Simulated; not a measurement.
TaCuN2:

```
CELL_PARAMETERS angstrom
1.56800 0.90529 5.81267
-1.56800 0.90529 5.81267
0.00000 -1.81057 5.81267
ATOMIC_POSITIONS crystal
Ta 0.50000 0.50000 0.50000
Cu 0.00000 0.00000 0.00000
N 0.88100 0.88100 0.88100
N 0.11900 0.11900 0.11900
```

Base run:

| Property | Result |
| --- | --- |
| Program | unnamed code |
| Functional | PBEsol |
| Potentials or basis | built-in PAW |
| Cutoff | 420 eV (not typed: the program's choice for these potentials) |
| k mesh | 10 × 10 × 10 |
| Occupations | fermi-dirac, width 0.05 eV |
| Spin | no spin polarisation |
| Hubbard terms | Cu d U = 5 eV, Ta d U = 5 eV |

Its results: band gap on the k mesh 1.26 eV, indirect (least direct gap 1.86 eV); pressure 22.6 GPa; largest force 6.206 eV/Å.

Problem. After a change of settings the same cell gave: band gap on the k mesh 1.08 eV, indirect (least direct gap 1.81 eV); pressure 19.4 GPa; largest force 6.326 eV/Å. Which change was it?
A. hubbard terms from Cu d U = 5 eV, Ta d U = 5 eV to none; hubbard projectors from ortho-atomic (the default) to none
B. hubbard terms from Cu d U = 5 eV, Ta d U = 5 eV to Cu d U = 3 eV, Ta d U = 3 eV
C. hubbard terms from Cu d U = 5 eV, Ta d U = 5 eV to Cu d U = 2 eV, Ta d U = 2 eV

Solution. C.

Caveats: the k mesh misses the band edges, so the gap on the mesh is wider than the one along the path; spin-orbit coupling is left out, which moves the levels of the heavy elements; the PAW data sets come from PBE, with cores solved anew for the run's functional, which leaves a small shift of forces and pressure; forces of over 1 eV/Å show positions far from the minimum, so gaps and moduli don't describe the material at rest.

Wall time of the runs with 4 atoms in the input: PBEsol band structure, 9.4 s; PBEsol+U band structure (7 runs), 11 to 13 s each. They ran on 2 threads of Arm Neoverse V1. Launch command: `dft run input.yaml --threads 2 --pin off --max-ram 5632MiB --backend cpu --events-out ev --progress --plain --runs-dir out`. This isn't a like-for-like benchmark. The hosts were shared, so the times are rough. The program was a development build.
